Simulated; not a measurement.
## Energy ranking of Cd₃P₂ structures

Computed with an electronic-structure code, DFT PBE, scalar-relativistic, plane waves, PAW. All cells share a 420 eV cutoff and Γ-centred k meshes spaced at most about 0.3 Å⁻¹ (about 0.25 or finer for metals, 2π included). No spin polarisation.

Energies over the elements count from the elements' standard structures at the same level, with no fitted energy shifts. The references include black phosphorus.

These are static total energies at zero pressure. The comparison covers the computed candidates alone. Kohn–Sham gaps at this level usually fall short of measured ones. The zero gap of P4_2/nmc, Pn-3m may come from the functional, which often closes small gaps. The reference form of P is held partly by dispersion forces, which this level lacks.

Invented guesses and database cells were relaxed alike, and ends that match in structure were merged. ΔE counts from the first row. Coordination counts P atoms around Cd (those within 1.25 times the shortest such distance or 1.15 times the sum of covalent radii; a plus sign parts nearer from farther groups; a slash parts the counts of unlike sites). The ends were matched against large subsets of the Crystallography Open Database and the Materials Project, so a missing match doesn't prove that a structure is unreported.

| # | reached from | type and space group | atoms | Å³/atom | coordination | ΔE (meV/atom) | gap on mesh (eV) | in databases |
| --- | --- | --- | --- | --- | --- | --- | --- | --- |
| 1 | a Materials Project cell | P4_2/nmc (No. 137) | 40 | 24.5 | Cd 2+2/3+1 | 0 | 0.00 | Materials Project |
| 2 | a relaxed cell, shaken at random and relaxed again | Aea2 (No. 41) | 10 | 24.5 | Cd 3/4 | 12 | 0.00 | no match |
| 3 | anti-corundum type (R-3c) | anti-corundum, R-3c (No. 167) | 10 | 23.7 | Cd 4 | 80 | 0.12 | no match |
| 4 | anti-A-type sesquioxide type (P-3m1) | anti-La2O3 (A sesquioxide), P-3m1 (No. 164) | 5 | 22.0 | Cd 4/6 | 95 | 0.00 | no match |
| 5 | a cell as deposited in COD | Pn-3m (No. 224) | 10 | 24.5 | Cd 4 | 192 | 0.00 | COD |
| 6 | anti-tetradymite type (R-3m) | anti-tetradymite, R-3m (No. 166) | 5 | 22.4 | Cd 3/6 | 220 | 0.00 | no match |
| 7 | Tl2F3 type (Pm-3m) | Pm-3m (No. 221) | 5 | 24.9 | Cd 2 | 593 | 0.00 | no match |

The lowest: Space group P4_2/nmc (No. 137), tetragonal, a = 8.862 Å, c = 12.457 Å. Cd on its first site has 3 P at 2.57–2.63 Å and 1 P at 3.11 Å; around Cd on its second site lie 2 P at 2.53–2.54 Å and 2 P at 2.86 Å; Cd on its third site has 3 P at 2.59–2.64 Å and 1 P at 3.08 Å; P on a site of symmetry 2mm is surrounded by 4 Cd at 2.54–2.57 Å and 2 Cd at 3.08 Å; P on a second site of symmetry 2mm is surrounded by 4 Cd at 2.53–2.59 Å and 2 Cd at 3.11 Å; 1 more site not described. Its energy over the elements is −0.08 eV/atom. It lies below the elements, which doesn't yet make it stable against other compounds or structures. The Crystallography Open Database (COD) lists a cell that the form in Pn-3m (No. 224) matches; that form lies 192 meV/atom higher at this level. A margin this large points to a phase of high pressure or temperature, a composition off the formula, a faulty entry or an error of the functional.

Space group P4_2/nmc:1 (No. 137). a = 8.862 Å, b = 8.862 Å, c = 12.457 Å, α = 90.00°, β = 90.00°, γ = 90.00°
| atom | site | symmetry | x | y | z |
| --- | --- | --- | --- | --- | --- |
| Cd | 8g | .m. | 0.7101 | 0.0000 | 0.8836 |
| Cd | 8g | .m. | 0.7565 | 0.0000 | 0.1508 |
| Cd | 8g | .m. | 0.5000 | 0.2859 | 0.1014 |
| P | 4d | 2mm. | 0.0000 | 0.5000 | 0.2583 |
| P | 4c | 2mm. | 0.0000 | 0.0000 | 0.2574 |
| P | 8f | ..2 | 0.2574 | 0.7426 | 0.5000 |

The second: Space group Aea2 (No. 41), orthorhombic, a = 12.277 Å, b = 6.326 Å, c = 6.308 Å. Cd on a site of symmetry 2 has 4 P at 2.62–2.73 Å; Cd on a site of symmetry 1 is surrounded by 3 P at 2.55–2.68 Å; around P lie 5 Cd at 2.55–2.73 Å. Counting P atoms around Cd, the first has Cd 2+2/3+1 and the second has Cd 3/4. Shaken at random and relaxed again, row 7 falls into row 2, 0.58 eV/atom lower, so it is a saddle point or a shallow minimum. Cells without such a test can be saddle points. Some candidate types were left out of the draw beforehand, so a known form may be missing.
